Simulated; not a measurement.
# Cd2TeSe: the cell at several levels of theory, part 2 of 3

Plane waves. Earlier steps stand in the parts before.

**3. Relaxation with r2SCAN**

The cell of step 2 is the starting point.

The input, input.yaml:

```yaml
crystal:
  lattice:
    - [4.5323897021, 0.0, 0.0]
    - [-2.2661948511, 3.9251646218, 0.0]
    - [0.0, 0.0, 7.4135492343]
  atoms:
    - { symbol: Cd, position: [0.6666666667, 0.3333333333, 0.4840878172] }
    - { symbol: Cd, position: [0.0, 0.0, 0.0143297633] }
    - { symbol: Te, position: [0.0, 0.0, 0.627496108] }
    - { symbol: Se, position: [0.6666666667, 0.3333333333, 0.1220873114] }
kpoints:
  mp_grid: { grid: [6, 6, 4] }
hamiltonian:
  xc: r2scan
scf:
  occupations: { method: fermi_dirac, width: 0.02 }
relax:
  f_tol: 0.005
  cell: {}
```

Run with:

```console
dft run input.yaml --threads 2 --pin off --max-ram 2211MiB --backend cpu --events-out ev --progress --plain --runs-dir out
```

Output:

```text
Warning: RAYON_NUM_THREADS=2 ignored (pool sized by the plan → 2); use --threads N
Engine: dft, aarch64-unknown-linux-gnu
Pseudopotentials: kind: paw
Pseudopotential: Cd, paw, valence charge 20, recommended cutoff 500 eV (meta_gga), Cd.paw
Pseudopotential: Te, paw, valence charge 16, recommended cutoff 500 eV (meta_gga), Te.paw
Pseudopotential: Se, paw, valence charge 16, recommended cutoff 500 eV (meta_gga), Se.paw
Functional definition: r2SCAN
  parameter k0 = 0.174
  parameter k1 = 0.065
  parameter a1 = 4.9479
  exchange = r2scan_x(k0 = k0, k1 = k1, a1 = a1)
  correlation = r2scan_c
Crystal: 4 atoms, lattice volume = 131.890 Å³
Basis set: ecut = 500 eV, 3357 PW (Γ), exchange–correlation on 144×144×240 points (64 copies of the dense FFT grid, shifted against one another)
Bands: 44, of which v1, the nominal top of the filled ones, is band 36 counted from 1 (35 counted from 0)
Symmetry: 6 space group operations
Space group: P3m1 (ITA 156), of the structure as read, at distance tolerance 5.1e-5 Å
k-points: 24 of 144 (time reversal used)
Non-local potential: Cd, projectors of the file, l = 0: 3, l = 1: 2, l = 2: 2, l = 3: 1
Non-local potential: Te, projectors of the file, l = 0: 2, l = 1: 2, l = 2: 2, l = 3: 2
Non-local potential: Se, projectors of the file, l = 0: 2, l = 1: 2, l = 2: 3, l = 3: 1
PAW form: soft (Blöchl's): semilocal exchange-correlation on the pseudo side does not see the compensation charge
PAW frozen core: Cd, regenerated for the run's functional (the file was generated under x = pbe(κ = 0.804, μ = 0.2195149727645171), c = pbe(β = 0.06672455060314922))
PAW frozen core: Te, regenerated for the run's functional (the file was generated under x = pbe(κ = 0.804, μ = 0.2195149727645171), c = pbe(β = 0.06672455060314922))
PAW frozen core: Se, regenerated for the run's functional (the file was generated under x = pbe(κ = 0.804, μ = 0.2195149727645171), c = pbe(β = 0.06672455060314922))
PAW one-centre angular grid: Cd, 590 points (default); XC on 160 Gauss nodes
PAW one-centre angular grid: Te, 590 points (default); XC on 160 Gauss nodes
PAW one-centre angular grid: Se, 590 points (default); XC on 160 Gauss nodes
Initial density: superposition of atomic densities (neutral atoms: chi_scale 0, normalization atom), corrected by the library's trained network
Initial wavefunctions: pseudopotential atomic-orbital guess
Functional: x = r2scan, c = r2scan; τ floored in thin density (d = 2e-4 eV/Å³)
SCF iter   1: F=—  HF=-29011.859371 eV  |F-HF|=—  |Δ(HF+E_count)|=         —  Δρ=4.78e-3  dr2=1.94e-2  dr2_τ=2.52e-2  ethr=1.77e-3  ⟨swp⟩=7.5  Hψ=4287  notcnv=0
preconditioner: auto → Resta (q_TF=auto, 2.466 Å⁻¹)  ε∞=3.5  [insulator: Δε(μ)=0.594 eV  Ē_g=12.177 eV  σ=0.020 eV  W_gap=1.00  n_scr=34 (ndim 8)  ℏωp=19.4 eV  f_vac=0.209  D(μ)=0.00/eV (n_scr^D=0)  ε∞_Penn≈3.5]
SCF iter   2: F=—  HF=-29011.870955 eV  |F-HF|=—  |Δ(HF+E_count)|=   1.16e-2  Δρ=2.59e-3  dr2=4.49e-3  dr2_τ=9.00e-4  ethr=2.69e-5  ⟨swp⟩=2.9  Hψ=2125  notcnv=0  defer=66
SCF iter   3: F=—  HF=-29011.873087 eV  |F-HF|=—  |Δ(HF+E_count)|=   2.13e-3  Δρ=8.25e-4  dr2=8.11e-4  dr2_τ=5.21e-5  ethr=6.24e-6  ⟨swp⟩=2.1  Hψ=1318  notcnv=0  defer=42
automatic band count: iteration 3 solves 43 bands in place of 44: the levels show a gap, and the empty bands left out lie too high to hold charge; the band table lists the bands solved (type scf.n_extra_bands for more)
SCF iter   4: F=—  HF=-29011.873397 eV  |F-HF|=—  |Δ(HF+E_count)|=   3.11e-4  Δρ=1.79e-4  dr2=5.99e-5  dr2_τ=2.19e-6  ethr=1.13e-6  ⟨swp⟩=2.0  Hψ=1677  notcnv=0  defer=42
SCF iter   5: F=—  HF=-29011.873379 eV  |F-HF|=—  |Δ(HF+E_count)|=   1.83e-5  Δρ=6.61e-5  dr2=7.99e-6  dr2_τ=1.71e-7  ethr=8.32e-8  ⟨swp⟩=2.0  Hψ=1662  notcnv=0  defer=42
SCF iter   6: F=—  HF=-29011.873383 eV  |F-HF|=—  |Δ(HF+E_count)|=   4.04e-6  Δρ=2.36e-5  dr2=7.80e-7  dr2_τ=2.76e-8  ethr=1.11e-8  ⟨swp⟩=2.0  Hψ=1405  notcnv=0  defer=42
SCF iter   7: F=-29011.873383 eV  HF=-29011.873383 eV  |F-HF|=2.03e-8  |Δ(HF+E_count)|=   2.71e-7  Δρ=7.52e-6  dr2=8.73e-8  dr2_τ=3.14e-9  ethr=1.39e-10  ⟨swp⟩=3.0  Hψ=4458  notcnv=0
SCF 1 converged in 7 iterations: F = -29011.873383 eV  dr2 = 8.73e-8
relax step   1: F+E_penalty+E_count = -29011.87338338 eV  Δ(F+E_penalty+E_count) = +0.000e0 eV  max|allowed force component| = 1.663e-2 eV/Å  Δτ_max = 0.0000 Å  P = -1.258 GPa  Ω = 131.890 Å³  (7 SCF iters, dr2 threshold 1.00e-7 eV, accepted)
Crystal: 4 atoms, lattice volume = 125.898 Å³
Basis set: ecut = 500 eV, 3189 PW (Γ), exchange–correlation on 144×144×240 points (64 copies of the dense FFT grid, shifted against one another)
Initial density: handed on by an earlier stage of this run
Initial wavefunctions: those handed on with the density
iter 1 solved again at ethr=1.61e-5 eV; its pass at ethr=3.10e-3 eV (dr2=1.16e-2 eV) is discarded
SCF iter   1: F=—  HF=-29011.736849 eV  |F-HF|=—  |Δ(HF+E_count)|=         —  Δρ=2.30e-3  dr2=1.17e-2  dr2_τ=1.14e-1  ethr=1.61e-5  ⟨swp⟩=2.0  Hψ=4618  notcnv=0
automatic band count: iteration 1 solves 41 bands in place of 44: the levels show a gap, and the empty bands left out lie too high to hold charge; the band table lists the bands solved (type scf.n_extra_bands for more)
preconditioner: auto → Resta (q_TF=auto, 2.486 Å⁻¹)  ε∞=4.1  [insulator: Δε(μ)=0.651 eV  Ē_g=11.290 eV  σ=0.020 eV  W_gap=1.00  n_scr=34 (ndim 8)  ℏωp=19.9 eV  f_vac=0.191  D(μ)=0.00/eV (n_scr^D=0)  ε∞_Penn≈4.1]
SCF iter   2: F=—  HF=-29011.885650 eV  |F-HF|=—  |Δ(HF+E_count)|=   1.49e-1  Δρ=9.37e-4  dr2=1.83e-3  dr2_τ=1.64e-4  ethr=1.61e-5  ⟨swp⟩=3.2  Hψ=2120  notcnv=0
SCF iter   3: F=—  HF=-29011.885404 eV  |F-HF|=—  |Δ(HF+E_count)|=   2.46e-4  Δρ=5.40e-4  dr2=6.92e-4  dr2_τ=1.58e-5  ethr=2.54e-6  ⟨swp⟩=2.5  Hψ=1776  notcnv=0
SCF iter   4: F=—  HF=-29011.885326 eV  |F-HF|=—  |Δ(HF+E_count)|=   7.73e-5  Δρ=1.41e-4  dr2=5.71e-5  dr2_τ=1.72e-6  ethr=9.61e-7  ⟨swp⟩=2.0  Hψ=1301  notcnv=0
SCF iter   5: F=—  HF=-29011.885262 eV  |F-HF|=—  |Δ(HF+E_count)|=   6.45e-5  Δρ=6.10e-5  dr2=6.25e-6  dr2_τ=1.90e-7  ethr=7.93e-8  ⟨swp⟩=2.0  Hψ=1656  notcnv=0
SCF iter   6: F=—  HF=-29011.885265 eV  |F-HF|=—  |Δ(HF+E_count)|=   3.03e-6  Δρ=3.15e-5  dr2=1.19e-6  dr2_τ=2.22e-8  ethr=8.69e-9  ⟨swp⟩=2.0  Hψ=1656  notcnv=0
SCF iter   7: F=-29011.885265 eV  HF=-29011.885265 eV  |F-HF|=2.48e-8  |Δ(HF+E_count)|=   3.40e-8  Δρ=1.04e-5  dr2=1.84e-7  dr2_τ=5.61e-9  ethr=5.56e-10  ⟨swp⟩=5.0  Hψ=3288  notcnv=0
SCF 2 converged in 7 iterations: F = -29011.885265 eV  dr2 = 1.84e-7
relax step   2: F+E_penalty+E_count = -29011.88526477 eV  Δ(F+E_penalty+E_count) = -1.188e-2 eV  max|allowed force component| = 4.737e-2 eV/Å  Δτ_max = 0.0075 Å  P = +0.781 GPa  Ω = 125.898 Å³  energy of the carried Pulay correction = +1.371e-3 eV  (7 SCF iters, dr2 threshold 4.00e-7 eV, accepted)
Crystal: 4 atoms, lattice volume = 128.114 Å³
Basis set: ecut = 500 eV, 3285 PW (Γ), exchange–correlation on 144×144×240 points (64 copies of the dense FFT grid, shifted against one another)
iter 1 solved again at ethr=2.27e-6 eV; its pass at ethr=3.10e-3 eV (dr2=1.63e-3 eV) is discarded
SCF iter   1: F=—  HF=-29011.868526 eV  |F-HF|=—  |Δ(HF+E_count)|=         —  Δρ=9.73e-4  dr2=1.66e-3  dr2_τ=2.09e-2  ethr=2.27e-6  ⟨swp⟩=2.0  Hψ=4543  notcnv=0
automatic band count: iteration 1 solves 41 bands in place of 44: the levels show a gap, and the empty bands left out lie too high to hold charge; the band table lists the bands solved (type scf.n_extra_bands for more)
preconditioner: auto → Resta (q_TF=auto, 2.478 Å⁻¹)  ε∞=4.1  [insulator: Δε(μ)=0.681 eV  Ē_g=11.194 eV  σ=0.020 eV  W_gap=1.00  n_scr=34 (ndim 8)  ℏωp=19.7 eV  f_vac=0.201  D(μ)=0.00/eV (n_scr^D=0)  ε∞_Penn≈4.1]
SCF iter   2: F=—  HF=-29011.890053 eV  |F-HF|=—  |Δ(HF+E_count)|=   2.15e-2  Δρ=4.00e-4  dr2=2.62e-4  dr2_τ=2.44e-5  ethr=2.27e-6  ⟨swp⟩=3.0  Hψ=2173  notcnv=0
SCF iter   3: F=—  HF=-29011.889949 eV  |F-HF|=—  |Δ(HF+E_count)|=   1.04e-4  Δρ=2.14e-4  dr2=8.81e-5  dr2_τ=2.50e-6  ethr=3.64e-7  ⟨swp⟩=3.0  Hψ=1944  notcnv=0
SCF iter   4: F=—  HF=-29011.889945 eV  |F-HF|=—  |Δ(HF+E_count)|=   4.16e-6  Δρ=5.60e-5  dr2=8.19e-6  dr2_τ=2.19e-7  ethr=1.22e-7  ⟨swp⟩=2.0  Hψ=1392  notcnv=0
SCF iter   5: F=—  HF=-29011.889945 eV  |F-HF|=—  |Δ(HF+E_count)|=   8.51e-8  Δρ=1.94e-5  dr2=6.99e-7  dr2_τ=2.41e-8  ethr=1.14e-8  ⟨swp⟩=2.0  Hψ=1656  notcnv=0
SCF iter   6: F=-29011.889945 eV  HF=-29011.889945 eV  |F-HF|=5.54e-8  |Δ(HF+E_count)|=   3.96e-7  Δρ=1.08e-5  dr2=1.65e-7  dr2_τ=2.09e-9  ethr=5.56e-10  ⟨swp⟩=4.9  Hψ=3309  notcnv=0
SCF 3 converged in 6 iterations: F = -29011.889945 eV  dr2 = 1.65e-7
relax step   3: F+E_penalty+E_count = -29011.88994496 eV  Δ(F+E_penalty+E_count) = -4.680e-3 eV  max|allowed force component| = 4.666e-3 eV/Å  Δτ_max = 0.0050 Å  P = -0.040 GPa  Ω = 128.114 Å³  energy of the carried Pulay correction = +8.567e-4 eV  (6 SCF iters, dr2 threshold 4.00e-7 eV, accepted)
Basis set: ecut = 500 eV, 3285 PW (Γ), exchange–correlation on 144×144×216 points (64 copies of the dense FFT grid, shifted against one another)
Initial wavefunctions: pseudopotential atomic-orbital guess (no wavefunctions were taken with the density)
iter 1 solved again at ethr=1.63e-7 eV; its pass at ethr=3.10e-3 eV (dr2=1.18e-4 eV) is discarded
SCF iter   1: F=—  HF=-29011.889124 eV  |F-HF|=—  |Δ(HF+E_count)|=         —  Δρ=4.32e-5  dr2=4.55e-7  dr2_τ=3.68e-6  ethr=1.63e-7  ⟨swp⟩=3.8  Hψ=7088  notcnv=0
preconditioner: auto → Resta (q_TF=auto, 2.478 Å⁻¹)  ε∞=3.6  [insulator: Δε(μ)=0.662 eV  Ē_g=12.259 eV  σ=0.020 eV  W_gap=1.00  n_scr=34 (ndim 8)  ℏωp=19.7 eV  f_vac=0.200  D(μ)=0.00/eV (n_scr^D=0)  ε∞_Penn≈3.6]
SCF iter   2: F=—  HF=-29011.889156 eV  |F-HF|=—  |Δ(HF+E_count)|=   3.18e-5  Δρ=2.12e-5  dr2=1.06e-7  dr2_τ=7.32e-8  ethr=6.32e-10  ⟨swp⟩=2.0  Hψ=1921  notcnv=0
SCF iter   3: F=—  HF=-29011.889156 eV  |F-HF|=—  |Δ(HF+E_count)|=   1.96e-7  Δρ=4.80e-6  dr2=1.18e-8  dr2_τ=4.39e-9  ethr=1.47e-10  ⟨swp⟩=2.0  Hψ=1872  notcnv=0
SCF iter   4: F=—  HF=-29011.889156 eV  |F-HF|=—  |Δ(HF+E_count)|=   1.35e-8  Δρ=9.07e-7  dr2=1.87e-9  dr2_τ=3.11e-11  ethr=1.64e-11  ⟨swp⟩=2.0  Hψ=1872  notcnv=0
SCF iter   5: F=—  HF=-29011.889156 eV  |F-HF|=—  |Δ(HF+E_count)|=   1.55e-9  Δρ=3.77e-7  dr2=1.80e-10  dr2_τ=2.33e-11  ethr=2.60e-12  ⟨swp⟩=2.0  Hψ=1728  notcnv=0
SCF iter   6: F=-29011.889156 eV  HF=-29011.889156 eV  |F-HF|=1.46e-11  |Δ(HF+E_count)|=  3.27e-11  Δρ=1.06e-7  dr2=1.22e-11  dr2_τ=1.30e-12  ethr=1.00e-12  ⟨swp⟩=5.0  Hψ=3589  notcnv=0
SCF 4 converged in 6 iterations: F = -29011.889156 eV  dr2 = 1.22e-11
relax step   4: F+E_penalty+E_count = -29011.88915589 eV  Δ(F+E_penalty+E_count) = +7.891e-4 eV  max|allowed force component| = 4.709e-3 eV/Å  Δτ_max = 0.0000 Å  P = -0.046 GPa  Ω = 128.114 Å³  stress off target by 5.04e-2 GPa  SCF on the basis re-selected at this cell (its energy is not comparable with the rows above)  (6 SCF iters)
basis re-selected at this cell: Δ(F+E_penalty+E_count) = +7.891e-4 eV, ΔP = -0.006 GPa vs the last step (what re-selecting the basis moved, of the pressure what is left beyond the Pulay correction that the steps carried, after the strain that the cell walked since its last selection, with what the two solves' SCF thresholds leave and, on support functions, any second-order correction that the steps lacked; it is no measure of the basis error at this ecutwfc). The dense FFT grid was sized anew with the basis: this SCF ran on 36×36×54 points, the steps before it on 36×36×60, so part of this shift can come from that change (see relax.cell in the input reference). This SCF's stress stands 5.04e-2 GPa from its target on what of the cell is left free (relax.cell.stress_tol is 5.00e-2 GPa) and its largest allowed force component is 4.71e-3 eV/Å (relax.f_tol is 5.00e-3 eV/Å): not within both, so this SCF does not close the relaxation
Crystal: 4 atoms, lattice volume = 127.989 Å³
iter 1 solved again at ethr=1.25e-8 eV; its pass at ethr=3.10e-3 eV (dr2=8.99e-6 eV) is discarded
SCF iter   1: F=—  HF=-29011.889069 eV  |F-HF|=—  |Δ(HF+E_count)|=         —  Δρ=7.33e-5  dr2=9.29e-6  dr2_τ=1.41e-4  ethr=1.25e-8  ⟨swp⟩=2.6  Hψ=4349  notcnv=0
automatic band count: iteration 1 solves 41 bands in place of 44: the levels show a gap, and the empty bands left out lie too high to hold charge; the band table lists the bands solved (type scf.n_extra_bands for more)
preconditioner: auto → Resta (q_TF=auto, 2.479 Å⁻¹)  ε∞=4.1  [insulator: Δε(μ)=0.664 eV  Ē_g=11.207 eV  σ=0.020 eV  W_gap=1.00  n_scr=34 (ndim 8)  ℏωp=19.7 eV  f_vac=0.200  D(μ)=0.00/eV (n_scr^D=0)  ε∞_Penn≈4.1]
SCF iter   2: F=—  HF=-29011.889184 eV  |F-HF|=—  |Δ(HF+E_count)|=   1.15e-4  Δρ=2.89e-5  dr2=9.26e-7  dr2_τ=1.38e-7  ethr=1.25e-8  ⟨swp⟩=2.7  Hψ=1870  notcnv=0
SCF iter   3: F=—  HF=-29011.889206 eV  |F-HF|=—  |Δ(HF+E_count)|=   2.19e-5  Δρ=1.53e-5  dr2=2.90e-7  dr2_τ=1.90e-8  ethr=1.29e-9  ⟨swp⟩=2.8  Hψ=1971  notcnv=0
SCF iter   4: F=—  HF=-29011.889206 eV  |F-HF|=—  |Δ(HF+E_count)|=   4.66e-8  Δρ=4.61e-6  dr2=4.19e-8  dr2_τ=1.30e-9  ethr=4.02e-10  ⟨swp⟩=2.0  Hψ=1392  notcnv=0
SCF iter   5: F=-29011.889206 eV  HF=-29011.889206 eV  |F-HF|=8.44e-10  |Δ(HF+E_count)|=   2.81e-9  Δρ=1.28e-6  dr2=3.36e-9  dr2_τ=9.77e-11  ethr=8.81e-12  ⟨swp⟩=3.0  Hψ=3863  notcnv=0
SCF 5 converged in 5 iterations: F = -29011.889206 eV  dr2 = 3.36e-9
relax step   5: F+E_penalty+E_count = -29011.88920570 eV  Δ(F+E_penalty+E_count) = -4.981e-5 eV  max|allowed force component| = 1.086e-3 eV/Å  Δτ_max = 0.0007 Å  P = -0.002 GPa  Ω = 127.989 Å³  energy of the carried Pulay correction = +2.879e-5 eV  (5 SCF iters, dr2 threshold 6.34e-9 eV, accepted)
iter 1 solved again at ethr=1.59e-7 eV; its pass at ethr=3.10e-3 eV (dr2=1.15e-4 eV) is discarded
SCF iter   1: F=—  HF=-29011.889146 eV  |F-HF|=—  |Δ(HF+E_count)|=         —  Δρ=2.04e-6  dr2=4.69e-9  dr2_τ=4.53e-9  ethr=1.59e-7  ⟨swp⟩=3.8  Hψ=7100  notcnv=0
eigensolver tolerance schedule: the retry pair's looser diagonalisation over-reported the residual by 24429.10 of it (diagonalisation noise at an unbounded share of the residual, at the tolerance the schedule requests for it); recorded, not acted on — ethr = c·dr2/N_el stays at c = 1.0e-1
preconditioner: auto → Resta (q_TF=auto, 2.479 Å⁻¹)  ε∞=3.6  [insulator: Δε(μ)=0.665 eV  Ē_g=12.263 eV  σ=0.020 eV  W_gap=1.00  n_scr=34 (ndim 8)  ℏωp=19.7 eV  f_vac=0.200  D(μ)=0.00/eV (n_scr^D=0)  ε∞_Penn≈3.6]
SCF iter   2: F=—  HF=-29011.889182 eV  |F-HF|=—  |Δ(HF+E_count)|=   3.61e-5  Δρ=1.19e-6  dr2=1.64e-9  dr2_τ=1.35e-10  ethr=6.52e-12  ⟨swp⟩=4.0  Hψ=2539  notcnv=0
SCF iter   3: F=—  HF=-29011.889182 eV  |F-HF|=—  |Δ(HF+E_count)|=  8.55e-10  Δρ=5.18e-7  dr2=5.01e-10  dr2_τ=3.16e-11  ethr=2.27e-12  ⟨swp⟩=2.3  Hψ=1488  notcnv=0
SCF iter   4: F=-29011.889182 eV  HF=-29011.889182 eV  |F-HF|=1.82e-11  |Δ(HF+E_count)|=  2.73e-10  Δρ=1.49e-7  dr2=3.48e-11  dr2_τ=3.87e-12  ethr=1.00e-12  ⟨swp⟩=3.4  Hψ=4247  notcnv=0
SCF 6 converged in 4 iterations: F = -29011.889182 eV  dr2 = 3.48e-11
relax step   6: F+E_penalty+E_count = -29011.88918169 eV  Δ(F+E_penalty+E_count) = +2.401e-5 eV  max|allowed force component| = 1.091e-3 eV/Å  Δτ_max = 0.0000 Å  P = -0.002 GPa  Ω = 127.989 Å³  stress off target by 4.05e-3 GPa  SCF on the basis re-selected at this cell (its energy is not comparable with the rows above)  (4 SCF iters)
basis re-selected at this cell: Δ(F+E_penalty+E_count) = +2.401e-5 eV, ΔP = -0.000 GPa vs the last step (what re-selecting the basis moved, of the pressure what is left beyond the Pulay correction that the steps carried, after the strain that the cell walked since its last selection, with what the two solves' SCF thresholds leave and, on support functions, any second-order correction that the steps lacked; it is no measure of the basis error at this ecutwfc). This SCF's stress stands 4.05e-3 GPa from its target on what of the cell is left free (relax.cell.stress_tol is 5.00e-2 GPa) and its largest allowed force component is 1.09e-3 eV/Å (relax.f_tol is 5.00e-3 eV/Å): within both
SCF converged after 4 iterations
Free energy (F): -29011.889182 eV
Harris-Foulkes:  -29011.889182 eV  (|F-HF|=1.82e-11)
Internal energy: -29011.889182 eV  (E = F + TS)
E sigma→0 (E₀):  -29011.889182 eV
Fermi energy:    7.351678 eV
--- Per-component energies (eV) ---
  E_band       = -1780.843580
  E_kinetic    = 1309.273316
  E_local      = -12011.742903  (includes V_loc(G=0)·N_el)
  E_nonlocal   = -836.119371
  E_hartree    = 5864.131328
  E_xc         = -549.676365
  E_vxc        = -708.663041  (∫ρ·V_xc dr)
  E_paw        = -14824.620136  (= ΣΔE_a)
  E_vpaw       = -1308.585542  (= ΣTr[D̂ρ^β])
  E_aug_tail   = -0.000233  (compensation charges beyond the density's cutoff)
  E_vtau       = 46.731810  (kinetic-family band-sum trace: ∫τ·v_τ [+ j·A + Jᵃ·Aᵃ] dr)
  E_ewald      = -7960.525362
  E_core_change = -2.609456  (= ΣΔE_core)
  E_smearing   = -0.000000  (= −TS)
  E_closure    = -0.000000  (closes the sum)
  Σ components = -29011.889182   (vs F -29011.889182, Δ=0.00e0)
--- Forces (eV/Å), atoms counted from 1 ---
  atom   1  Cd    -0.00000000     0.00000000    -0.00090975
  atom   2  Cd     0.00000000     0.00000000    -0.00049668
  atom   3  Te     0.00000000     0.00000000     0.00109217
  atom   4  Se    -0.00000000    -0.00000000     0.00031963
  max |Σ_I F_I| component: 5.38e-6 eV/Å
--- Stress (GPa, compression-positive) ---
       -0.000575       0.000000       0.000000
        0.000000      -0.000575      -0.000000
        0.000000      -0.000000      -0.004053
  P = ⅓ Tr σ = -0.0017 GPa (-0.017 kbar)
--- Relaxed structure (4 steps of the walk, 4 accepted, 2 SCFs on fresh bases) ---
  F+E_penalty+E_count = -29011.88918169 eV   max|allowed force component| = 1.091e-3 eV/Å   (the final SCF, on the basis selected at the relaxed cell)
  cell:  # Å, volume = 127.9887 Å³
    - [4.48741375076967, 2.8581180644400783e-11, -3.3466039650513418e-18]
    - [-2.2437068754095866, 3.8862143054438545, 6.69320793006576e-18]
    - [-5.473980591653444e-18, 9.481212504180508e-18, 7.3391998962858205]
  atoms:
    - { symbol: Cd, position: [0.6666666666666664, 0.33333333333333326, 0.48355179313015284] }
    - { symbol: Cd, position: [-3.70074341552486e-17, -9.37020180117752e-20, 0.015103745622093264] }
    - { symbol: Te, position: [-3.700743415524881e-17, -3.6342214373874726e-20, 0.6277962961076623] }
    - { symbol: Se, position: [0.6666666666666664, 0.33333333333333326, 0.1215491650400914] }
```

Wall time 52 s (2 threads of Arm Neoverse V2, shared host); peak memory 0.74 GiB.

The steps:

```csv
step,energy change (meV/atom),largest force (eV/Å),pressure (GPa),volume (Å³/atom)
1,0.0,0.0166,-1.26,32.972
2,-3.0,0.0474,0.78,31.475
3,-4.1,0.0047,-0.04,32.028
4,-3.9,0.0047,-0.05,32.028
5,-4.0,0.0011,0.00,31.997
6,-3.9,0.0011,0.00,31.997
```

Step 4 solves the same cell on a plane-wave basis chosen anew, so the energy can jump there without a move.

The table lists every geometry solved, with passes on a fresh basis, whose energies don't compare exactly with the rows above.

|  | before | after | change |
| --- | --- | --- | --- |
| a (Å) | 4.532 | 4.487 | -0.99 % |
| c (Å) | 7.414 | 7.339 | -1.00 % |
| volume (Å³/atom) | 32.972 | 31.997 | -2.96 % |
| shortest distance (Å) | 2.684 | 2.657 | -1.00 % |
| space group | P3m1 | P3m1 | same |

(Continued in part 3 of 3.)
